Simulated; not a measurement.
A plane-wave DFT run (scalar-relativistic PAW potentials unless the input names others): input and command.

```yaml
crystal:
  lattice:
    - [1.95047069, 0.0, 0.0]
    - [-0.97523534, 1.68915716, 0.0]
    - [0.0, 0.0, 3.46195763]
  atoms:
    - { symbol: Li, position: [0.66666667, 0.33333333, 0.8366912695] }
    - { symbol: Li, position: [0.33333333, 0.66666667, 0.3366912695] }
    - { symbol: Cl, position: [0.66666667, 0.33333333, 0.5383097305] }
    - { symbol: Cl, position: [0.33333333, 0.66666667, 1.0383097305] }
basis:
  ecutwfc: 420
kpoints:
  mp_grid: { grid: [9, 9, 4] }
hamiltonian:
  xc: pbe
scf:
  occupations: { method: gaussian, width: 0.02 }
  max_iter: 75
output:
  forces: true
  eigenvalues: true
  stress: true
```

```bash
dft run input.yaml --threads 1 --pin off --max-ram 1331MiB --backend cpu --events-out ev --progress --plain --runs-dir out
```

Abridged log:
```
Basis set: ecut = 420 eV, 245 PW (Γ), exchange–correlation on 30×30×48 points (8 copies of the dense FFT grid, shifted against one another)
Bands: 14, of which v1, the nominal top of the filled ones, is band 10 counted from 1 (9 counted from 0)
Symmetry: 12 space group operations
k-points: 36 of 324 (time reversal used)
SCF iter   1: F=—  HF=-2471.246646 eV  |F-HF|=—  |Δ(HF+E_count)|=         —  Δρ=7.18e-1  dr2=2.21e1  ethr=1.77e-3  ⟨swp⟩=7.7  Hψ=3887  notcnv=0
SCF iter   2: F=—  HF=-2468.886852 eV  |F-HF|=—  |Δ(HF+E_count)|=    2.36e0  Δρ=2.09e-1  dr2=2.26e0  ethr=1.77e-3  ⟨swp⟩=4.2  Hψ=1888  notcnv=0  defer=10
SCF iter   3: F=—  HF=-2467.968214 eV  |F-HF|=—  |Δ(HF+E_count)|=   9.19e-1  Δρ=3.33e-2  dr2=3.01e-2  ethr=1.77e-3  ⟨swp⟩=3.5  Hψ=1258  notcnv=0  defer=10
SCF iter   4: F=—  HF=-2467.974192 eV  |F-HF|=—  |Δ(HF+E_count)|=   5.98e-3  Δρ=1.01e-2  dr2=1.57e-3  ethr=1.50e-4  ⟨swp⟩=3.0  Hψ=1030  notcnv=0  defer=10
SCF iter   5: F=—  HF=-2467.975908 eV  |F-HF|=—  |Δ(HF+E_count)|=   1.72e-3  Δρ=9.83e-4  dr2=2.14e-5  ethr=7.87e-6  ⟨swp⟩=1.8  Hψ=623  notcnv=0  defer=10
SCF iter   6: F=—  HF=-2467.975921 eV  |F-HF|=—  |Δ(HF+E_count)|=   1.28e-5  Δρ=6.07e-5  dr2=9.77e-8  ethr=5.00e-10  ⟨swp⟩=6.8  Hψ=3399  notcnv=0
SCF iter   7: F=-2467.975921 eV  HF=-2467.975921 eV  |F-HF|=2.40e-9  |Δ(HF+E_count)|=   2.21e-8  Δρ=8.63e-6  dr2=4.36e-9  ethr=4.89e-10  ⟨swp⟩=2.6  Hψ=1912  notcnv=0
SCF 1 converged in 7 iterations: F = -2467.975921 eV  dr2 = 4.36e-9
SCF converged after 7 iterations
Free energy (F): -2467.975921 eV
Harris-Foulkes:  -2467.975921 eV  (|F-HF|=2.40e-9)
Internal energy: -2467.975722 eV  (E = F + TS)
E sigma→0 (E₀):  -2467.975821 eV
Entropy (-TS):   -0.000199 eV (-0.050 meV/atom)
Fermi energy:    43.020677 eV
--- Forces (eV/Å), atoms counted from 1 ---
  atom   1  Li     0.00000000     0.00000000    34.91486809
  atom   2  Li     0.00000000     0.00000000    34.91486809
  atom   3  Cl     0.00000000     0.00000000   -34.91493194
  atom   4  Cl     0.00000000     0.00000000   -34.91493194
--- Stress (GPa, compression-positive) ---
     1798.196986       0.000000       0.000000
        0.000000    1798.196986       0.000000
        0.000000       0.000000    3188.732091
  P = ⅓ Tr σ = 2261.7087 GPa (22617.087 kbar)
```

The run was meant for a cell not far from equilibrium. What is wrong with this input?

The fault is a lattice far too small (lattice vectors times 0.529). Setting it back cures it. The run converged all the same, with an energy at zero smearing 26.7 eV/atom above the reference's, pressure 2261.71 GPa, largest force 34.915 eV/Å, no gap on the mesh, so convergence alone doesn't show that an input is right. A reference run of the cell with lattice vectors 3.6859 0.0000 0.0000; -1.8429 3.1920 0.0000; 0.0000 0.0000 6.5422 Å and the atoms in their places converged with pressure 5.64 GPa, largest force 2.381 eV/Å, gap on the mesh 5.76 eV.

Time and hardware: of two timed runs behind this (inputs of 4 atoms), the shorter took 2 s of wall time and the longer 5.8 s, on one thread (processor not recorded). Among them: PBE single point, 5.8 s. The program was a development build.
